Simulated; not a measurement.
A crystal relaxed with r2SCAN+rVV10 has space group R-3m:H (No. 166) and a = 3.685 Å, c = 36.638 Å.

| atom | site | x | y | z |
| --- | --- | --- | --- | --- |
| Mg | 3a | 0.0000 | 0.0000 | 0.0000 |
| Al | 6c | 0.3333 | 0.6667 | 0.9035 |
| Xx | 6c | 0.3333 | 0.6667 | 0.7891 |
| Xx | 6c | 0.3333 | 0.6667 | 0.9624 |

The r2SCAN gap is indirect, 2.49 eV (Γ to L), below the direct gap of 2.77 eV at Γ. The HSE06 gap is indirect, 2.99 eV (Γ to L), below the direct gap of 3.19 eV at Γ. Meshes: r2SCAN 8×8×8, HSE06 4×4×4.

**Question.** Which element is Xx?
A. O
B. Te
C. Se
D. S

**Answer.** D. Xx is S: MgAl2S4 (R-3m) from a database of computed structures. Around Mg lie 6 S at 2.53 Å; around Al lie 4 S at 2.16–2.33 Å; around S lie 3 Al at 2.33 Å; around S lie 1 Al at 2.16 Å and 3 Mg at 2.53 Å.

No spin polarisation and no zero-point or thermal motion.

Timing: 6 timed runs behind this (inputs of 7 atoms) took 5.8 s to 1.9 min of wall time each (median 50 s), on 4 threads of Arm Neoverse V1. The hosts were shared with other jobs. The program was a development build.
